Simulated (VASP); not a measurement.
Runs of VASP 6.6.1 on HgF2. It takes space group Fm-3m (No. 225, cubic). Conventional cell: a = 5.607 Å, b = 5.607 Å, c = 5.607 Å, α = 90.00°, β = 90.00°, γ = 90.00°. Hg (site symmetry m-3m) is surrounded by 8 F at 2.43 Å. F (site symmetry -43m) is surrounded by 4 Hg at 2.43 Å. 

| task | cell | k mesh | cutoff (eV) | smearing | k mesh for the DOS | occupations for the DOS | gap on the mesh (eV) | pressure (GPa) |
| --- | --- | --- | --- | --- | --- | --- | --- | --- |
| single point | Fm-3m, 14.69 Å³/atom | 8 × 8 × 8 | 520 | gaussian 0.02 eV | - | - | 0.90 | 0.4 |
| relaxation of cell and atoms | relaxed | 8 × 8 × 8 | 600 | gaussian 0.02 eV | - | - | 0.90 | 0.0 |
| single point | Fm-3m, 13.81 Å³/atom | 8 × 8 × 8 | 520 | gaussian 0.02 eV | - | - | 0.90 | 7.2 |
| single point | Fm-3m, 14.17 Å³/atom | 6 × 6 × 6 | 520 | gaussian 0.1 eV | - | - | (a) | 4.1 |

Alike in all rows: level PBE+D3(BJ); potentials or basis VASP PAW PBE potentials, release 64 (Hg, F); no spin polarisation.

**Question.** Fill in the values left out.

**Answer.** (a) 0.91.

Caveats: spin-orbit coupling is left out, which moves the levels of the heavy elements.

A k mesh can miss the band edges, and the runs leave out spin-orbit coupling on Hg.

Wall time of the runs with 3 atoms in the input: PBE+D3(BJ) single point (3 runs), 16 to 23 s each; PBE+D3(BJ) cell relaxation, 43 s. They ran on one MPI rank of Intel Xeon Platinum 8488C (Sapphire Rapids). Launch command: `mpirun -np 1 vasp_std > vasp.out`. The times give a sense of scale, and aren't a controlled comparison. The hosts were shared with other jobs.
